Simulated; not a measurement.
Two structures of ZnF₂ were relaxed with r2SCAN in a PAW code, without spin polarisation or spin-orbit coupling; one or both may be hypothetical.

- P4_2/mnm: space group P4_2/mnm (No. 136), tetragonal; conventional cell a = 4.703 Å, c = 3.127 Å, 11.53 Å³ an atom. Zn is surrounded by 6 F at 2.02–2.04 Å; F is surrounded by 3 Zn at 2.02–2.04 Å.
- fluorite (Fm-3m): it is cubic, Fm-3m (No. 225); conventional cell a = 4.985 Å, 10.33 Å³ an atom. Around Zn lie 8 F at 2.16 Å; around F lie 4 Zn at 2.16 Å.

The second lies 128 meV an atom above the first.

Which of the two does pressure favour?
The denser one, fluorite (Fm-3m): its volume is smaller by 11.53 − 10.33 = 1.20 Å³ an atom (10.4 %), so its enthalpy H = E + PV rises more slowly.

Estimate the pressure at which their enthalpies meet, taking both as rigid.
P ≈ ΔE/ΔV = 128 meV/1.20 Å³ = 106.7 meV/Å³, and 1 meV/Å³ is 0.16022 GPa: P ≈ 17.1 GPa. It is an estimate: the open phase usually compresses more, which shrinks ΔV and raises the pressure, and barriers, vibrations and other phases are left out.

What does the energy difference amount to in temperature?
ΔE/k_B = 128/0.08617 = 1485 K, or 5.0 times k_B T at 300 K (a scale, not a transition temperature); as a molar quantity, 12.4 kJ per mole of atoms.

Cost: 10 timed runs behind this (inputs of 3 to 6 atoms) took 0.85 to 37 s of wall time each (median 6.2 s), on 2 threads of AMD EPYC 7R13 (Zen 3) or Arm Neoverse V2. For example: r2SCAN single point (2 runs), 1.8 to 6.4 s each; r2SCAN relaxation (2 runs), 5.9 to 37 s each. This isn't a like-for-like benchmark. The hosts were shared, so the times are rough. The program was a development build.
